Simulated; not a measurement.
Write the native input for the program that does the following.

* Task: band structure
* Functional: r2SCAN
* Potentials or basis: all-electron LAPW, scalar-relativistic
* Cutoff: 130 eV (chosen from the basis error)
* Basis error allowed: 0.001 eV/atom
* k mesh: 11 × 11 × 11
* Occupations: fermi-dirac, width 0.05 eV
* Spin: no spin polarisation

Al:

```xyz
1
Lattice="0.0000 2.0248 2.0248 2.0248 0.0000 2.0248 2.0248 2.0248 0.0000" Properties=species:S:1:pos:R:3 pbc="T T T"
Al    0.0000    0.0000    0.0000
```

These files were run (other wordings do the same):

input.yaml

```yaml
crystal:
  lattice:
    - [0.0, 2.024805, 2.024805]
    - [2.024805, 0.0, 2.024805]
    - [2.024805, 2.024805, 0.0]
  atoms:
    - { symbol: Al, position: [0.0, 0.0, 0.0] }
kpoints:
  mp_grid: { grid: [11, 11, 11] }
  band_path:
    path:
      - [0.0, 0.0, 0.0]
      - [0.5, 0.0, 0.5]
      - [0.5, 0.25, 0.75]
      - [0.375, 0.375, 0.75]
      - [0.0, 0.0, 0.0]
      - [0.5, 0.5, 0.5]
      - [0.625, 0.25, 0.625]
      - [0.5, 0.25, 0.75]
    npoints: 10
scf:
  occupations: { method: fermi_dirac, width: 0.05 }
hamiltonian:
  xc: r2scan
  pseudopotentials: { kind: all_electron, lapw: { basis_error: 0.001 } }
output:
  forces: true
  stress: true
  eigenvalues: true
```

Potentials or basis: all-electron LAPW, scalar-relativistic.

The run is started by

```console
$ dft run input.yaml --threads 1 --pin off --max-ram 3072MiB --backend cpu --events-out ev --progress --plain --runs-dir out
```

It gave:

```yaml
Pressure: -3.2 GPa
Band_gap_along_the_path: none (metal or under the smearing width)
```

Run time: 3.6 s on 1 thread of Arm Neoverse V1, on a shared host, peak memory 0.2 GiB.
